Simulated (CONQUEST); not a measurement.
## BeTe in CONQUEST: convergence with k mesh

Input of the first run (k mesh 1 × 1 × 1); the others differ in this setting and in those tied to it:

File Conquest_input:

```
IO.Title BeTe
IO.Coordinates coords.dat
IO.FractionalAtomicCoords T
IO.Iprint 2
IO.Iprint_init 1
General.NumberOfSpecies 2
General.PseudopotentialType hamann
AtomMove.TypeOfRun static
AtomMove.FullStress T
Grid.GridCutoff 120
DM.SolutionMethod diagon
Diag.MPMesh T
Diag.GammaCentred T
Diag.MPMeshX 1
Diag.MPMeshY 1
Diag.MPMeshZ 1
Diag.kT 0.00183747
minE.SCTolerance 1e-6
SC.MaxIters 100
IO.AtomChargeOutput T
%block ChemicalSpeciesLabel
1 127.600 Te
2 9.010 Be
%endblock
```

Contents of coords.dat:

```
    7.4027593919     0.0000000000     0.0000000000
    0.0000000000     7.4027593919     0.0000000000
    0.0000000000     0.0000000000    10.4690827304
4
  0.4880340000   0.9978420000   0.7559090000 1 T T T
  0.9880340000   0.4978420000   0.2559090000 1 T T T
  0.4977660000   0.5091430000   0.4958290000 2 T T T
  0.9977660000   0.0091430000   0.9958290000 2 T T T
```

Potentials or basis: PseudoDojo NC LDA, DZP, grid cutoff 120 Ha.

The run is started by

```console
$ OMP_NUM_THREADS=1 Conquest
```

The cell isn't the ideal one: atoms moved at random.

Hardware: 1 thread of AMD EPYC 7B13 (Zen 3) (shared host).

Task: The values tried are 1 × 1 × 1, 2 × 2 × 1, 3 × 3 × 2, 4 × 4 × 3, 5 × 5 × 4, 6 × 6 × 4, 7 × 7 × 5, 9 × 9 × 6, 10 × 10 × 7, loosest first. From which on does the pressure stay within 0.1 GPa of the tightest run that finished?

Result: From 5 × 5 × 4 on.

```csv
k mesh,"energy less the tightest run, at zero smearing (meV/atom)",pressure (GPa),largest force (eV/Å),gap on the mesh (eV),SCF cycles,CPU time (s),peak memory (GiB)
1 × 1 × 1,3322.83,29.28,-,1.160,7,28,0.58
2 × 2 × 1,380.47,5.45,0.587,1.503,6,26,0.58
3 × 3 × 2,62.91,2.21,0.616,1.585,6,27,0.58
4 × 4 × 3,15.31,1.68,0.618,1.602,6,31,0.58
5 × 5 × 4,4.21,1.55,0.617,1.607,6,38,0.58
6 × 6 × 4,1.30,1.51,0.617,1.608,6,45,0.58
7 × 7 × 5,0.39,1.50,0.617,1.609,6,49,0.58
9 × 9 × 6,0.03,1.50,0.617,1.609,6,76,0.58
10 × 10 × 7,0.00,1.49,0.617,1.609,6,100,0.58
```

Against the tightest run, the energy stays within 1 meV/atom from 7 × 7 × 5 on; the largest force stays within 0.005 eV/Å from 3 × 3 × 2 on; the gap on the mesh stays within 0.01 eV from 4 × 4 × 3 on. Meshes of other sizes hit other points, so gaps and Fermi surfaces needn't settle smoothly. The tightest run that finished is the yardstick and may itself not be fully converged.

Caveat, for the tightest run too: spin-orbit coupling is left out, which moves the levels of the heavy elements; an odd mesh through Γ misses points on the zone boundary, where band edges often lie; the basis of atomic orbitals isn't converged, which shifts pressures, moduli and gaps.
